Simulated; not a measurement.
Sensitivity of the gradients in KAuF₄ to the input

Cell: a structure deposited in the COD, its atoms then relaxed with PBE in this cell.

```
CELL_PARAMETERS angstrom
-2.99500 2.99500 5.69000
2.99500 -2.99500 5.69000
2.99500 2.99500 -5.69000
ATOMIC_POSITIONS crystal
K 0.25000 0.25000 0.00000
K 0.75000 0.75000 0.00000
Au 0.50000 0.00000 0.50000
Au 0.00000 0.50000 0.50000
F 0.78375 0.28375 0.82766
F 0.28375 0.45610 0.50000
F 0.45610 0.95610 0.17234
F 0.95610 0.78375 0.50000
F 0.71625 0.54390 0.50000
F 0.21625 0.71625 0.17234
F 0.04390 0.21625 0.50000
F 0.54390 0.04390 0.82766
```

Sites (sets of like atoms) are named by element and the number of their first atom in this list.

Reference run. Method: Kohn–Sham DFT, PBE, plane waves and PAW, scalar-relativistic, 420 eV cutoff, Γ-centred 5×5×5 k-points, Fermi–Dirac smearing 0.02 eV.

(1) The input is changed as follows: `basis.xc_grid`: not typed → 2; `hamiltonian.hubbard`: not typed → {sites: [{species: Au, l: d, u_eff: 2.0}], double_counting: fll}; `scf.mixing.preconditioner`: not typed → ldos. What happens to V_zz (10²¹ V/m²) and η?

Results:

(1) 

```tsv
site	atom	V_zz reference	η reference	V_zz changed	η changed
K	1	0.20	0.00	0.21	0.00
Au	3	-29.1	0.03	-30.1	0.04
F	5	22.7	0.05	22.7	0.05
```

The largest change of V_zz is on Au, from -29.1 to -30.1. In per cent, |V_zz| changes by +4 on Au, 0 on F (all sites that start above 0.5).

On the reference run: Spin–orbit coupling is left out, which by the program's warning shifts gradients at and beside heavy atoms such as Au by some per cent, and by up to a factor of two.

Run times: of two timed runs behind this (inputs of 12 atoms), the shorter took 30 s of wall time and the longer 42 s, on one thread of Arm Neoverse V1. Launch command: `dft run input.yaml --threads 1 --pin off --max-ram 3072MiB --backend cpu --events-out ev --progress --plain --runs-dir out`. The hosts were shared, so the times are rough. The program was a development build.
